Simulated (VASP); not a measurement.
# InGaN2 (P3m1) in VASP: G0W0 quasiparticle levels with PBEsol

Aim: the G0W0 quasiparticle levels of InGaN2 with PBEsol.

Program: VASP 6.6.1. These are calculated values, not measurements. Logs are shortened: lines on timing, memory, paths and dates and some standing lists are left out, and cuts for length are marked.

## (1) The structure

Symmetry: P3m1, No. 156, trigonal system. The conventional cell has a = 3.399 Å, b = 3.399 Å, c = 5.552 Å, α = 90.00°, β = 90.00°, γ = 120.00°. In (site symmetry 3m) has 4 N at 2.13 to 2.20 Å as nearest neighbours. Ga (site symmetry 3m) is surrounded by 4 N at 1.94 to 2.05 Å. N (site symmetry 3m) is surrounded by 3 Ga at 2.05 Å and 1 In at 2.20 Å. N (site symmetry 3m) has 1 Ga at 1.94 Å and 3 In at 2.13 Å as nearest neighbours.

The cell comes from a database or a generator and needn't be the stable form of this composition.

## (2) G0W0 quasiparticle levels, PBEsol

The input, POSCAR:

```
InGaN2
1.0
    3.3992882054      0.0000000000      0.0000000000
   -1.6996441027      2.9438699407      0.0000000000
    0.0000000000      0.0000000000      5.5516130000
In Ga N
1 1 2
Direct
    0.0000000000      0.0000000000      0.9984020000
    0.6666666667      0.3333333333      0.4953560000
    0.0000000000      0.0000000000      0.6022240000
    0.6666666667      0.3333333333      0.1456170000
```

The input, INCAR.step1:

```
PREC     = Accurate       # precision mode
ENCUT    = 500            # plane-wave cutoff, eV
EDIFF    = 1E-8           # SCF threshold, eV
ISMEAR   = 0              # smearing method
SIGMA    = 0.01           # smearing width, eV
LREAL    = False          # projectors in reciprocal space
LASPH    = True           # aspherical terms in the spheres
NELM     = 60             # most SCF steps
ALGO     = Normal         # electronic algorithm
LWAVE    = True           # write WAVECAR
LCHARG   = False          # write CHGCAR
GGA      = PS             # functional
KPAR     = 4
```

The input, INCAR.step2:

```
PREC     = Accurate       # precision mode
ENCUT    = 500            # plane-wave cutoff, eV
EDIFF    = 1E-8           # SCF threshold, eV
ISMEAR   = 0              # smearing method
SIGMA    = 0.01           # smearing width, eV
LREAL    = False          # projectors in reciprocal space
LASPH    = True           # aspherical terms in the spheres
NELM     = 1              # most SCF steps
ALGO     = Exact          # electronic algorithm
LWAVE    = True           # write WAVECAR
LCHARG   = False          # write CHGCAR
GGA      = PS             # functional
NBANDS   = 249            # bands
LOPTICS  = True           # frequency-dependent dielectric function
ISTART   = 1            
KPAR     = 4
```

The input, INCAR.step3:

```
PREC     = Accurate       # precision mode
ENCUT    = 500            # plane-wave cutoff, eV
EDIFF    = 1E-8           # SCF threshold, eV
ISMEAR   = 0              # smearing method
SIGMA    = 0.01           # smearing width, eV
LREAL    = False          # projectors in reciprocal space
LASPH    = True           # aspherical terms in the spheres
ALGO     = EVGW0          # electronic algorithm
LWAVE    = False          # write WAVECAR
LCHARG   = False          # write CHGCAR
GGA      = PS             # functional
NELMGW   = 1            
NBANDS   = 249            # bands
ENCUTGW  = 150            # cutoff of the response function
NOMEGA   = 50             # frequency points
PRECFOCK = Fast         
ISTART   = 1            
NBANDSGW = 26           
KPAR     = 4
```

The input, KPOINTS:

```
regular mesh
0
Gamma
  4 4 4
```

Potentials or basis: VASP PAW PBE potentials, release 64 (In_d_GW, Ga_d_GW, N_GW).

Launch:

```bash
$ cat potpaw_PBE.64/In_d_GW/POTCAR potpaw_PBE.64/Ga_d_GW/POTCAR potpaw_PBE.64/N_GW/POTCAR > POTCAR
$ cp INCAR.step1 INCAR
$ mpirun -np 4 vasp_std > vasp.out
$ cp INCAR.step2 INCAR
$ mpirun -np 4 vasp_std > vasp.out
$ cp INCAR.step3 INCAR
$ mpirun -np 4 vasp_std > vasp.out
```

OUTCAR:

```text
PREC = Accurate
   ENCUT = 500
   EDIFF = 1E-8
   ISMEAR = 0
   LREAL = False
   LASPH = True
   GGA = PS
   NELMGW = 1
   ENCUTGW = 150
   PRECFOCK = Fast
   ISTART = 1

 ion  position               nearest neighbor table
   1  0.000  0.000  0.998-   4 2.13   4 2.13   4 2.13   3 2.20
   2  0.667  0.333  0.495-   4 1.94   3 2.05   3 2.05   3 2.05
   3  0.000  0.000  0.602-   2 2.05   2 2.05   2 2.05   1 2.20
   4  0.667  0.333  0.146-   2 1.94   1 2.13   1 2.13   1 2.13

  LATTYP: Found a hexagonal cell.
 ALAT       =     3.3992882054
 C/A-ratio  =     1.6331692591

  Lattice vectors:

 A1 = (   3.3992882054,   0.0000000000,   0.0000000000)
 A2 = (  -1.6996441027,   2.9438699407,   0.0000000000)
 A3 = (   0.0000000000,   0.0000000000,   5.5516130000)

Analysis of symmetry for initial positions (statically):
=====================================================================
 Subroutine PRICEL returns:
 Original cell was already a primitive cell.

 Routine SETGRP: Setting up the symmetry group for a
 hexagonal supercell.

 Subroutine GETGRP returns: Found  6 space group operations
 (whereof  6 operations were pure point group operations)
 out of a pool of 24 trial point group operations.

The static configuration has the point symmetry C_3v.

Analysis of symmetry for dynamics (positions and initial velocities):
=====================================================================
 Subroutine PRICEL returns:
 Original cell was already a primitive cell.

 Routine SETGRP: Setting up the symmetry group for a
 hexagonal supercell.

 Subroutine GETGRP returns: Found  6 space group operations
 (whereof  6 operations were pure point group operations)
 out of a pool of 24 trial point group operations.

The dynamic configuration has the point symmetry C_3v.

 Subroutine INISYM returns: Found  6 space group operations
 (whereof  6 operations are pure point group operations),
 and found     1 'primitive' translations

----------------------------------------------------------------------------------------

                                     Primitive cell

  volume of cell :      55.5553

  direct lattice vectors                    reciprocal lattice vectors
     3.399288205  0.000000000  0.000000000     0.294179234  0.169844460  0.000000000
    -1.699644103  2.943869941  0.000000000     0.000000000  0.339688920  0.000000000
     0.000000000  0.000000000  5.551613000     0.000000000  0.000000000  0.180127830

  length of vectors
     3.399288205  3.399288205  5.551613000     0.339688920  0.339688920  0.180127830

  position of ions in fractional coordinates (direct lattice)
     0.000000000  0.000000000  0.998402000
     0.666666667  0.333333333  0.495356000
     0.000000000  0.000000000  0.602224000
     0.666666667  0.333333333  0.145617000

  ion indices of the primitive-cell ions
   primitive index   ion index
                 1           1
                 2           2
                 3           3
                 4           4

----------------------------------------------------------------------------------------

 KPOINTS: regular mesh

Automatic generation of k-mesh.
 Grid dimensions read from file:
 generate k-points for:    4    4    4

 Generating k-lattice:

  Cartesian coordinates                     Fractional coordinates (reciprocal lattice)
     0.073544808  0.042461115  0.000000000     0.250000000 -0.000000000  0.000000000
     0.000000000  0.084922230  0.000000000     0.000000000  0.250000000  0.000000000
     0.000000000  0.000000000  0.045031957     0.000000000  0.000000000  0.250000000

  Length of vectors
     0.084922230  0.084922230  0.045031957

  Shift w.r.t. Gamma in fractional coordinates (k-lattice)
     0.000000000  0.000000000  0.000000000

 Subroutine IBZKPT returns following result:
 ===========================================

 Found     13 irreducible k-points:

 Following reciprocal coordinates:
            Coordinates               Weight
  0.000000  0.000000  0.000000      1.000000
  0.250000 -0.000000  0.000000      6.000000
  0.500000 -0.000000  0.000000      3.000000
  0.250000  0.250000  0.000000      6.000000
  0.000000  0.000000  0.250000      2.000000
  0.250000 -0.000000  0.250000      6.000000
  0.000000  0.250000  0.250000      6.000000
  0.500000 -0.000000  0.250000      6.000000
  0.250000  0.250000  0.250000     12.000000
  0.000000  0.000000  0.500000      1.000000
  0.250000 -0.000000  0.500000      6.000000
  0.500000 -0.000000  0.500000      3.000000
  0.250000  0.250000  0.500000      6.000000
   k-points           NKPTS =     13   k-points in BZ     NKDIM =     64   number of bands    NBANDS=    249
   number of dos      NEDOS =    301   number of ions     NIONS =      4
   total plane-waves  NPLWV =  31360
   dimension x,y,z NGX =    28 NGY =   28 NGZ =   40
   dimension x,y,z NGXF=    56 NGYF=   56 NGZF=   80
   ions per type =               1   1   2
   NGX,Y,Z   is equivalent  to a cutoff of  13.69, 13.69, 11.98 a.u.
   NGXF,Y,Z  is equivalent  to a cutoff of  27.39, 27.39, 23.96 a.u.
 SYSTEM =  unknown system
   PREC   = accura    normal or accurate (medium, high low for compatibility)
   ISTART =      1    job   : 0-new  1-cont  2-samecut
   ICHARG =      0    charge: 1-file 2-atom 10-const
   ISPIN  =      1    spin polarized calculation?
   LNONCOLLINEAR =      F non collinear calculations
   LSORBIT =      F    spin-orbit coupling
   LASPH  =      T    aspherical Exc in radial PAW
   ENCUT  =  500.0 eV  36.75 Ry    6.06 a.u.   6.20  6.20 10.12*2*pi/ulx,y,z
   NELM   =     60;   NELMIN=  2; NELMDL=  0     # of ELM steps
   EDIFF  = 0.1E-07   stopping-criterion for ELM
   LREAL  =      F    real-space projection
   EDIFFG = 0.1E-06   stopping-criterion for IOM
   NSW    =      0    number of steps for IOM
   IBRION =     -1    ionic relax: 0-MD 1-quasi-New 2-CG
   NFREE  =      0    steps in history (QN), initial steepest desc. (CG)
   ISIF   =      0    stress and relaxation
   ISYM   =      3    0-nonsym 1-usesym 2-fastsym
   POTIM  = 0.5000    time-step for ionic-motion
   TEBEG  =    0.0;   TEEND  =   0.0 temperature during run
   PSTRESS=    0.0 pullay stress
   NELECT =      36.0000    total number of electrons
   NUPDOWN=      -1.0000    fix difference up-down
   EMIN   =  10.00;   EMAX   =-10.00  energy-range for DOS
   EFERMI =   0.00;   METHOD = LEGACY
   ISMEAR =     0;   SIGMA  =   0.01  broadening in eV -4-tet -1-fermi 0-gaus
   EFERMI_NEDOS =   21; number of points for ismear=-14 and -15
   IALGO  =     38    algorithm
   IMIX   =      4    mixing-type and parameters
     AMIX     =   0.40;   BMIX     =  1.00
     AMIX_MAG =   1.60;   BMIX_MAG =  1.00
  volume/ion in A,a.u.               =      13.89        93.73
  Fermi-wavevector in a.u.,A,eV,Ry     =   1.416665  2.677108 27.306060  2.006939
  Thomas-Fermi vector in A             =   2.537976
   LORBIT       =      0    0 simple, 1 ext, 2 COOP (PROOUT), +10 PAW based schemes
   GGA     = PS    functional components
   LHFCALC =     T    Hartree Fock is set to
   PRECFOCK=fast      Normal, Fast or Accurate (Low or Medium for compatibility)
   ENCUT4O =  -1.0   cutoff for four orbital integrals eV
   NKREDX  =     1    reduce k-point grid by
   NKREDY  =     1    reduce k-point grid by
   NKREDZ  =     1    reduce k-point grid by
   AEXX    =    1.0000 exact exchange contribution
   HFSCREEN=    0.0000 screening length (either q_TF or 0.3 A-1)
   HFSCREENC=   0.0000 screening length for correlation (either q_TF or 0.3 A-1)
   ENCUTFOCK=  -1.0 apply spherical cutoff to Coloumb kernel
   IVDW    =     0    specifies the selected vdW correction
   LEPSILON=     F    determine dielectric tensor
   LRPA    =     F    only Hartree local field effects (RPA)
   LRPAFORCE           =     F    calculate RPA forces
   ENCUTGW             = 150.0    cutoff for response function in eV
   ENCUTGWSOFT         = 120.0    soft cutoff for Coulomb kernel in GW response function in eV
   ENCUTLF             =  -1.0    cutoff for local field effects
   NELMGW              =     1    number of iterations in solving QP/BSE equation
   NELMHF              =     1    number of iterations in the inner HF iteration
   NKREDLFX            =     1    NKREDLFY  =   1   NKREDLFZ  =   1
 non-spin polarized calculation
 Gauss-broadening in eV      SIGMA  =   0.01
  energy-cutoff  :      500.00
  volume of cell :       55.56
 maximum number of plane-waves:      1424
 NGX is ok and might be reduce to    28
  NGX = 14; NGY = 14; NGZ = 24
   NGX = 13   NGY = 13   NGZ = 21
 maximum number of plane-waves:       248
 NGX is ok and might be reduce to    14

 QP shifts <psi_nk| G(iteration)W_0 |psi_nk>: iteration 1
 for sc-GW calculations column KS-energies equals QP-energies in previous step
 and V_xc(KS)=  KS-energies - (<T + V_ion + V_H > + <T+V_H+V_ion>^1  + <V_x>^1)

 k-point   1 :       0.0000    0.0000    0.0000
  band No.  KS-energies  QP-energies   sigma(KS)   V_xc(KS)     V^pw_x(r,r')   Z            occupation Imag(sigma)

      1     -10.5244     -11.2544     -16.1090     -14.9562     -24.4529       0.6332       2.0000       0.9075
      2     -10.2690     -11.7592     -19.5978     -17.3205     -27.8452       0.6544       2.0000       0.4906
      3      -9.1050     -11.6752     -25.2595     -21.5318     -34.8471       0.6895       2.0000       0.1221
      4      -9.1050     -11.6752     -25.2595     -21.5318     -34.8471       0.6895       2.0000       0.1221
      5      -9.0362     -11.5166     -22.7924     -19.2534     -30.5456       0.7009       2.0000       0.0656
      6      -8.9629     -11.5680     -25.0989     -21.3415     -34.3772       0.6933       2.0000       0.0693
[... 18 lines left out ...]
     25      15.4765      15.9887     -10.9780     -11.6617      -5.1992       0.7491       0.0000      -0.2427
     26      15.4765      15.9887     -10.9780     -11.6617      -5.1992       0.7491       0.0000      -0.2427

 k-point   2 :       0.2500   -0.0000    0.0000
  band No.  KS-energies  QP-energies   sigma(KS)   V_xc(KS)     V^pw_x(r,r')   Z            occupation Imag(sigma)

      1     -10.4382     -11.7094     -18.3799     -16.4367     -26.3887       0.6542       2.0000       0.6129
      2     -10.1794     -11.6111     -19.6025     -17.4009     -28.0541       0.6503       2.0000       0.5274
      3      -9.0553     -11.6316     -25.2697     -21.5325     -34.8145       0.6894       2.0000       0.1155
      4      -9.0380     -11.5695     -24.1908     -20.5493     -32.9566       0.6952       2.0000       0.0916
      5      -8.9874     -11.5777     -25.0559     -21.3144     -34.3574       0.6923       2.0000       0.0780
      6      -8.9566     -11.5675     -25.3323     -21.5592     -34.7799       0.6920       2.0000       0.0722
[... 318 lines left out ...]
     25      14.9967      15.5214     -11.4714     -12.1820      -5.5697       0.7384       0.0000      -0.2971
     26      15.6257      16.1770     -11.6351     -12.3905      -5.6236       0.7298       0.0000      -0.3240

 k-point  13 :       0.2500    0.2500    0.5000
  band No.  KS-energies  QP-energies   sigma(KS)   V_xc(KS)     V^pw_x(r,r')   Z            occupation Imag(sigma)

      1     -10.4433     -11.9692     -19.1470     -16.8530     -26.8258       0.6651       2.0000       0.4714
      2     -10.0436     -11.7075     -21.0813     -18.5572     -29.9405       0.6592       2.0000       0.4502
      3      -9.0329     -11.6244     -25.3812     -21.6285     -34.9929       0.6906       2.0000       0.1081
      4      -9.0217     -11.5748     -24.5749     -20.8929     -33.5853       0.6934       2.0000       0.0921
      5      -9.0033     -11.5875     -25.1230     -21.3832     -34.5082       0.6910       2.0000       0.0857
      6      -8.9413     -11.5538     -25.3464     -21.5769     -34.8071       0.6930       2.0000       0.0766
[... 18 lines left out ...]
     25      15.1331      15.5534     -10.2771     -10.8365      -4.6770       0.7515       0.0000      -0.2811
     26      16.0124      16.4214     -10.4835     -11.0295      -4.6520       0.7491       0.0000      -0.3188
```

It took 4.8 min on 4 MPI ranks of Intel Xeon 6975P-C (Granite Rapids), shared host; peak memory 0.75 GiB.

What came out:

| Property | Result |
| --- | --- |
| Band gap on the k mesh, mean-field level | 0.18 eV, direct |
| Quasiparticle gap | 0.83 eV |
| Least direct quasiparticle gap | 0.83 eV |

Caveat: the k mesh is coarse (spacing up to 0.53 Å⁻¹), so the values aren't converged; the cutoff is under 1.25 times the usual one of these potentials, so pressure, stress and relaxed cells hold a basis-set (Pulay) error; bands, screening cutoff and mesh are small and nothing is extrapolated, so the quasiparticle values aren't converged; the PAW data sets were made with another functional, which shifts forces and pressure a little; spin-orbit coupling is left out, which moves the levels of the heavy elements.

## (3) The reference run

An earlier run on the cell as given: functional PBEsol; potentials or basis VASP PAW PBE potentials, release 64 (In_d, Ga_d, N); cutoff 520 eV; k mesh 9 × 9 × 5; occupations fermi-dirac, width 0.05 eV; no spin polarisation.

- Pressure: -5.1 GPa
- Largest force: 0.040 eV/Å
- Band gap on the k mesh: 0.18 eV, direct
